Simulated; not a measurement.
**YbPd: the effect of starting spin order**

YbPd:

```
Yb Pd
1.0
     3.44700    0.00000    0.00000
     0.00000    3.44700    0.00000
     0.00000    0.00000    3.44700
Yb Pd
1 1
Direct
  0.50000 0.50000 0.50000
  0.00000 0.00000 0.00000
```

Alike in all runs:

- Program: an electronic-structure code
- Task: single point
- Functional: PBE
- Potentials or basis: built-in PAW
- Cutoff: 420 eV (not typed: the program's choice for these potentials)
- k mesh: 8 × 8 × 8
- Occupations: fermi-dirac, width 0.05 eV

| starting spin order | spin | starting moments | energy over the lowest run (meV/atom) | final net moment (μB) | final largest site moment (μB) |
| --- | --- | --- | --- | --- | --- |
| spin off | no spin polarisation | - | ? | ? | ? |
| fm | collinear spin, ferromagnetic start | [1.0, 0.0] μB | 0.0 | 0.24 | 0.24 |
| random | collinear spin, random start | [-0.77, 0.0] μB | 0.0 | -0.24 | 0.24 |

Q: What does the run with starting spin order spin off give?

A: Energy over the lowest run 1.9 meV/atom; final net moment 0.00 μB; final largest site moment 0.00 μB.

Time and hardware: 3 timed runs behind this (PBE single point; inputs of 2 atoms) needed 2.9 to 7.5 s of wall time each, on 2 threads of Arm Neoverse N1. Launch command: `dft run input.yaml --threads 2 --pin off --max-ram 5632MiB --backend cpu --events-out ev --progress --plain --runs-dir out`. The hosts were shared, and the program was a development build.
